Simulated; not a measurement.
**Trial inputs on Pb**

The reference input for the program (plane-wave DFT with PAW):

```yaml
crystal:
  lattice:
    - [3.0386068135, -1.75031996, 0.0]
    - [3.0386068135, 1.75031996, 0.0]
    - [-2.1154626375, 0.0, 6.0952248674]
  atoms:
    - { symbol: Pb, position: [0.09149159, 0.09149159, 0.2737078] }
    - { symbol: Pb, position: [0.90850841, 0.90850841, 0.7262922] }
basis:
  ecutwfc: 420
kpoints:
  mp_grid: { grid: [6, 6, 4] }
hamiltonian:
  xc: pbe
scf:
  occupations: { method: gaussian, width: 0.1 }
output:
  forces: true
  stress: true
  eigenvalues: true
```

Command:

```bash
dft run input.yaml --threads 1 --pin off --max-ram 1331MiB --backend cpu --events-out ev --progress --plain --runs-dir out
```

The run converges in 7 SCF iterations on 47 irreducible k-points: pressure 1.30 GPa, largest force 0.188 eV/Å, no gap.

The inputs are trials, many of them unsound on purpose. Their numbers show the effect of the settings and aren't properties of the material. Each trial's input is given as a difference from the reference's; energies are extrapolated to zero smearing where there is one, and pressure is positive in compression. Charged cells sit in a uniform background, and their pressures hang on that convention.

Question: Trial 1 (strained):

```diff
 crystal:
   lattice:
-    - [3.0386068135, -1.75031996, 0.0]
-    - [3.0386068135, 1.75031996, 0.0]
-    - [-2.1154626375, 0.0, 6.0952248674]
+    - [2.9249087273, -2.0633966181, 0.0486112521]
+    - [2.9114649856, 2.040057888, 0.0215939007]
+    - [-1.9612136525, -0.03891777, 6.1366565112]
 kpoints:
-  mp_grid: { grid: [6, 6, 4] }
+  mp_grid: { grid: [2, 2, 1] }
 scf:
+  lower_state_search: "off"
```

What does the program give?

Answer: The run converges in 8 SCF iterations on 4 irreducible k-points: energy 1.16 eV per atom below the reference, pressure -6.92 GPa, largest force 0.774 eV/Å, no gap.

Question: Trial 2:

```diff
 basis:
-  ecutwfc: 420
+  ecutwfc: 60
 scf:
+  lower_state_search: "off"
+  max_iter: 84
+relax:
+  adjacent_minimum: "off"
+  f_tol: 0.03
+  max_steps: 5
```

What does the program give?

Answer: It warns that the cutoff lies under the recommended one, 420 eV for these potentials; that the SCF threshold is loose for the stress. The run stops unconverged after 38 SCF iterations:

```text
Error: geometry relaxation did not converge after 5 steps: max|allowed force component| = 1.55e0 eV/Å (threshold 3.0e-2). Raise `relax.max_steps` over both its present limit and 5, loosen `relax.f_tol`, or start from a geometry closer to equilibrium. Where this run's directory can be resumed (`checkpoint.write`), a resume goes on for up to `relax.max_steps` more
```

Question: Trial 3:

```diff
-basis:
-  ecutwfc: 420
+basis: {}
```

How does this run end?

Answer: The run converges in 7 SCF iterations on 47 irreducible k-points: the reference's energy to 0.01 meV per atom, pressure 1.30 GPa, largest force 0.188 eV/Å, no gap.

Question: Trial 4:

```diff
 scf:
-  occupations: { method: gaussian, width: 0.1 }
+  occupations: { method: gaussian, width: 0.073 }
+  max_iter: 80
+  convergence: { dr2_threshold: "1e-8 eV" }
+accuracy: medium
```

How does this run end?

Answer: The run converges in 8 SCF iterations on 47 irreducible k-points: energy 0.01 meV per atom above the reference, pressure 1.28 GPa, largest force 0.188 eV/Å, no gap. It warns that the SCF threshold is loose for the stress.

Question: Trial 5:

```diff
 hamiltonian:
-  xc: pbe
+  xc: lda
```

What happens?

Answer: The run converges in 7 SCF iterations on 47 irreducible k-points: pressure -2.69 GPa, largest force 0.082 eV/Å, no gap.

Question: Trial 6:

```diff
+total_charge: 2
 basis:
-  ecutwfc: 420
+  ecutwfc: 450
 scf:
-  occupations: { method: gaussian, width: 0.1 }
+  occupations: { method: methfessel_paxton, width: 0.018 }
```

What does the program give?

Answer: The run converges in 8 SCF iterations on 47 irreducible k-points: pressure 9.63 GPa (with the neutralising background of the charged cell), largest force 0.618 eV/Å, no gap.

Question: Trial 7:

```diff
 scf:
-  occupations: { method: gaussian, width: 0.1 }
+  occupations: { method: fermi_dirac }
```

What happens?

Answer: The run converges in 7 SCF iterations on 47 irreducible k-points: energy 0.35 meV per atom above the reference, pressure 1.35 GPa, largest force 0.181 eV/Å, no gap.

Question: Trial 8:

```diff
 basis:
-  ecutwfc: 420
+  ecutrho_ratio: 5
 hamiltonian:
+  pseudopotentials: { kind: nc }
```

What happens?

Answer: The run converges in 8 SCF iterations on 47 irreducible k-points: at 850 eV, the cutoff that these potentials take when none is typed, pressure 1.35 GPa, largest force 0.189 eV/Å, no gap.

Question: Trial 9 (strained):

```diff
 crystal:
   lattice:
-    - [3.0386068135, -1.75031996, 0.0]
-    - [3.0386068135, 1.75031996, 0.0]
-    - [-2.1154626375, 0.0, 6.0952248674]
+    - [3.0624787497, -1.760007059, -0.0227342348]
+    - [3.0702582541, 1.7735125069, 0.0162061793]
+    - [-2.141337587, 0.0631008428, 6.028209028]
-basis:
-  ecutwfc: 420
+basis: {}
 kpoints:
-  mp_grid: { grid: [6, 6, 4] }
+  mp_grid: { grid: [2, 2, 1] }
 hamiltonian:
+  dispersion: d3bj
+  pseudopotentials: { kind: nc }
```

What does the program give?

Answer: The run converges in 7 SCF iterations on 4 irreducible k-points: at 850 eV, the cutoff that these potentials take when none is typed, pressure -7.78 GPa, largest force 1.356 eV/Å, no gap.

Question: Trial 10:

```diff
 hamiltonian:
-  xc: pbe
+  xc: revpbe
```

What happens?

Answer: The run converges in 7 SCF iterations on 47 irreducible k-points: pressure 2.37 GPa, largest force 0.206 eV/Å, no gap. Forces of revPBE on these PAW sets can be off by 10 %.

Question: Trial 11:

```diff
 basis:
-  ecutwfc: 420
+  ecutwfc: "21 Ha"
 kpoints:
-  mp_grid: { grid: [6, 6, 4] }
+  mp_grid: { grid: [1, 3, 4], shift: [0.0, 0.21, 0.46] }
 scf:
+  mixing: { algorithm: broyden, beta: 0.43, ndim: 3 }
+  max_iter: 63
```

How does this run end?

Answer: The run converges in 10 SCF iterations on 12 irreducible k-points: energy 677 meV per atom below the reference, pressure -6.09 GPa, largest force 0.896 eV/Å, no gap. It warns that the mesh lowers the symmetry.

Question: Trial 12:

```diff
 basis:
-  ecutwfc: 420
+  ecutwfc: 350
+  ecutrho_ratio: 8
 hamiltonian:
-  xc: pbe
+  xc: revpbe
+  dispersion: d4
 scf:
-  occupations: { method: gaussian, width: 0.1 }
+  occupations: { method: fermi_dirac, width: 0.014 }
+  convergence: { dr2_threshold: "1e-8 eV" }
```

What happens?

Answer: The run converges in 7 SCF iterations on 47 irreducible k-points: pressure -0.40 GPa, largest force 0.226 eV/Å, no gap. It warns that the cutoff lies under the recommended one, 420 eV for these potentials; that the SCF threshold is loose for the stress.

Cost: 13 timed runs behind this (inputs of 2 atoms; 1 unconverged or failed) lasted 1.8 to 25 s of wall time each (median 6.1 s), on one thread (processor not recorded). For example: PBE+D3(BJ) single point, 2.7 s; revPBE+D4 single point, 5.4 s; revPBE single point, 5.7 s; LDA single point, 6.1 s; PBE single point (8 runs), 1.8 to 25 s each. Each time covers all that its run computed. The program was a development build.
